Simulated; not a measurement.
# K2SO4: a single-point run

Aim: the field gradients at the nuclei of K2SO4, from a sound single-point run.

Program: an electronic-structure code. Level of theory: DFT, PBE, plane-wave PAW, default files, scalar-relativistic. These are calculated values, not measurements.

## 1. The structure to begin with

Symmetry: C2/c, No. 15, monoclinic system. Conventional cell: a = 6.030 Å, b = 9.965 Å, c = 8.030 Å, α = 90.00°, β = 90.19°, γ = 90.00°. K (site symmetry 2) has 6 O at 2.80 to 3.05 Å as nearest neighbours. K (site symmetry -1) is surrounded by 6 O at 2.71 to 2.82 Å. Around S (site symmetry 2) lie 4 O at 1.49 to 1.50 Å. O (site symmetry 1) has 1 S at 1.49 Å as nearest neighbours. Around O (site symmetry 1) lie 1 S at 1.50 Å.

As a file:

```
CELL_PARAMETERS angstrom
3.01519 -4.98228 0.00000
3.01519 4.98228 0.00000
-0.02633 0.00000 8.02969
ATOMIC_POSITIONS crystal
K 0.69195 0.30805 0.75000
K 0.30805 0.69195 0.25000
K 0.00000 0.00000 0.50000
K 0.00000 0.00000 0.00000
S 0.35072 0.64928 0.75000
S 0.64928 0.35072 0.25000
O 0.25145 0.72259 0.90098
O 0.74855 0.27741 0.09902
O 0.72259 0.25145 0.40098
O 0.27741 0.74855 0.59902
O 0.23727 0.35902 0.74100
O 0.76273 0.64097 0.25900
O 0.35902 0.23727 0.24100
O 0.64097 0.76273 0.75900
```

## 2. The calculation

input.yaml reads:

```yaml
crystal:
  lattice:
    - [3.015186, -4.982277, 0.0]
    - [3.015186, 4.982277, 0.0]
    - [-0.026332, 0.0, 8.029685]
  atoms:
    - { symbol: K, position: [0.691955, 0.308045, 0.75] }
    - { symbol: K, position: [0.308045, 0.691955, 0.25] }
    - { symbol: K, position: [0.0, 0.0, 0.5] }
    - { symbol: K, position: [0.0, 0.0, 0.0] }
    - { symbol: S, position: [0.350717, 0.649283, 0.75] }
    - { symbol: S, position: [0.649283, 0.350717, 0.25] }
    - { symbol: O, position: [0.251451, 0.722592, 0.900983] }
    - { symbol: O, position: [0.748549, 0.277408, 0.099017] }
    - { symbol: O, position: [0.722592, 0.251451, 0.400983] }
    - { symbol: O, position: [0.277408, 0.748549, 0.599017] }
    - { symbol: O, position: [0.237271, 0.359025, 0.741] }
    - { symbol: O, position: [0.762729, 0.640975, 0.259] }
    - { symbol: O, position: [0.359025, 0.237271, 0.241] }
    - { symbol: O, position: [0.640975, 0.762729, 0.759] }
kpoints:
  mp_grid: { grid: [5, 5, 3] }
scf:
  occupations: { method: fermi_dirac, width: 0.02 }
  convergence: { dr2_threshold: 1.0e-16 }
  max_iter: 50
hamiltonian:
  xc: pbe
  pseudopotentials: { kind: paw }
output:
  forces: true
  stress: true
  populations: true
  efg:
    quadrupole_moments_barn: { K: 0.0603, S: -0.0694, O: -0.02558 }
    contact_densities: true
```

The run is started by

```bash
$ dft run input.yaml --threads 1 --pin off --max-ram 2560MiB --backend cpu --events-out ev --progress --plain --runs-dir out
```

Q: Will this input give a usable result? If not, why, and what should change?

The program finished normally. Convergence says nothing about whether the input makes sense.

The suspect setting: scf.convergence.dr2_threshold is 1.0e-16. The risk: threshold needlessly tight. Once met, so tight a threshold does no harm; it costs cycles.

To check: delete scf.convergence.dr2_threshold (the default then holds).

Of two timed runs behind this (inputs of 14 atoms), the shorter took 27 s of wall time and the longer 33 s, on one thread of Arm Neoverse V2. The hosts were shared, and the program was a development build.
